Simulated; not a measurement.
Crystal: NbRh.

```
Rh Nb
1.0
     2.84200    0.00000    0.00000
     0.00000    2.84200    0.00000
     0.00000    0.00000    3.80900
Rh Nb
1 1
Direct
  0.50000 0.50000 0.50000
  0.00000 0.00000 0.00000
```

Base run:

```yaml
Program: an electronic-structure code
Functional: r2SCAN
Potentials_or_basis: built-in PAW
Cutoff: 500 eV
Density_cutoff: 2000 eV
k_mesh: 9 × 9 × 7
Occupations: fermi-dirac, width 0.05 eV
Spin: no spin polarisation
```

Its results: pressure 3.6 GPa.

Q: The run is repeated on the same cell with these changes: functional from r2SCAN to PBEsol; cutoff from 500 eV to 420 eV; density cutoff from 2000 eV to 1680 eV; occupations from fermi-dirac, width 0.05 eV to gaussian, width 0.02 eV. What comes out?

A: Pressure -1.1 GPa.

Caveats: the PAW data sets come from PBE, with cores solved anew for the run's functional, which leaves a small shift of forces and pressure.

Not every run made on this cell is shown here.

Wall times with 2 atoms in the input: PBEsol single point, 1.6 s; r2SCAN band structure, 5.9 s. They ran on 2 threads of Arm Neoverse V1. This isn't a like-for-like benchmark. The hosts were shared, and the program was a development build.
